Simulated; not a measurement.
MnAu: the effect of functional

The system is MnAu.

```
CELL_PARAMETERS angstrom
3.20984 0.00000 0.00000
0.00000 3.20984 0.00000
0.00000 0.00000 3.33178
ATOMIC_POSITIONS crystal
Au 0.00000 0.00000 0.00000
Mn 0.50000 0.50000 0.50000
```

The cell comes from a database or a generator and needn't be the stable form of this composition.

The cell isn't the ideal one: volume scaled by 1.02.

Alike in all runs:

- Program: an electronic-structure code
- Task: single point
- Potentials or basis: all-electron LAPW, scalar-relativistic
- Cutoff: 244 eV (chosen from the basis error)
- Basis error allowed: 0.001 eV/atom
- k mesh: 8 × 8 × 8
- Occupations: fermi-dirac, width 0.05 eV
- Spin: collinear spin, ferromagnetic start
- Starting moments: [0.0, 4.0] μB

Q: One run gave: pressure -3.9 GPa; moment 4.37 μB. Which functional did it use?
A. LDA
B. r2SCAN
C. PBEsol

A: B.

```csv
functional,pressure (GPa),moment (μB)
LDA,-14.5,4.08
PBEsol,-9.5,4.16
r2SCAN,-3.9,4.37
```

Wall time of the runs with 2 atoms in the input: LDA single point, 38 s; PBEsol single point, 43 s; r2SCAN single point, 66 s. They ran on 2 threads of Arm Neoverse V1. Each time covers all that its run computed. The hosts were shared with other jobs. The program was a development build.
